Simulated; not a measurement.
**Ba₂CdTe₃: gradients before and after relaxing the atoms**

Start: a measured structure from the Crystallography Open Database (COD).

Space group Pnma (No. 62); a = 9.8405, b = 4.7502, c = 19.1008 Å.

| site | Wyckoff | site symmetry | x | y | z |
| --- | --- | --- | --- | --- | --- |
| Ba1 | 4c | .m. | 0.0732 | 0.2500 | 0.7865 |
| Ba5 | 4c | .m. | 0.2460 | 0.2500 | 0.0387 |
| Cd | 4c | .m. | 0.1300 | 0.2500 | 0.3647 |
| Te13 | 4c | .m. | 0.0115 | 0.2500 | 0.5969 |
| Te17 | 4c | .m. | 0.1933 | 0.2500 | 0.2211 |
| Te21 | 4c | .m. | 0.3866 | 0.2500 | 0.4286 |

One atom of each set is listed.

Level of theory: DFT, PBE, plane waves and PAW, scalar-relativistic, 420 eV cutoff, Γ-centred 3×6×2 k-points, Fermi–Dirac smearing 0.02 eV.

The largest force at the start is 0.18 eV/Å. Relaxing the ions at fixed cell moves them by 0.035 Å at most (atom 19, Te) and 0.025 Å rms.

```csv
site,moved (Å),first shell before,first shell after,V_zz before (10²¹ V/m²),η before
Ba1,0.013,"7 Te at 3.53–3.67 Å, 4 Cd at 4.05–4.24 Å","7 Te at 3.54–3.67 Å, 4 Cd at 4.05–4.23 Å",-3.37,0.77
Ba5,0.027,7 Te at 3.43–3.68 Å,7 Te at 3.43–3.66 Å,-3.13,0.37
Cd,0.015,4 Te at 2.81–2.85 Å,4 Te at 2.83–2.87 Å,-1.30,0.58
Te13,0.019,"2 Cd at 2.85 Å, angle 113°","2 Cd at 2.87 Å, angle 112°",-23.8,0.96
Te17,0.035,1 Cd at 2.81 Å,1 Cd at 2.83 Å,22.0,0.05
Te21,0.030,1 Cd at 2.81 Å,1 Cd at 2.83 Å,21.3,0.05
```

Problem. What are V_zz and η after the relaxation?

Solution. 

```json
{"site": "Ba1", "V_zz after": "-3.30", "η after": "0.88", "change of V_zz": "+0.07"}
{"site": "Ba5", "V_zz after": "-2.99", "η after": "0.32", "change of V_zz": "+0.14"}
{"site": "Cd", "V_zz after": "-1.17", "η after": "0.90", "change of V_zz": "+0.13"}
{"site": "Te13", "V_zz after": "-24.3", "η after": "0.88", "change of V_zz": "-0.53"}
{"site": "Te17", "V_zz after": "23.0", "η after": "0.05", "change of V_zz": "+0.98"}
{"site": "Te21", "V_zz after": "22.2", "η after": "0.04", "change of V_zz": "+0.82"}
```

The largest change of V_zz is on Te17, from 22.0 to 23.0. In per cent, |V_zz| changes by -5 to -2 on Ba, -10 on Cd, +2 to +4 on Te (all sites that start above 0.5). Where |V_zz| stays above 0.1, η moves most on Cd, from 0.58 to 0.90.

Without spin–orbit coupling the gradients at and beside Te can be off by some per cent, at some sites by more.

Cost: of two timed runs behind this (inputs of 24 atoms), the shorter took 86 s of wall time and the longer 3.1 min, on 4 threads of Arm Neoverse V2. Launch command: `dft run input.yaml --threads 4 --pin off --max-ram 8192MiB --backend cpu --events-out ev --progress --plain --runs-dir out`. The hosts were shared, so the times are rough. The program was a development build.
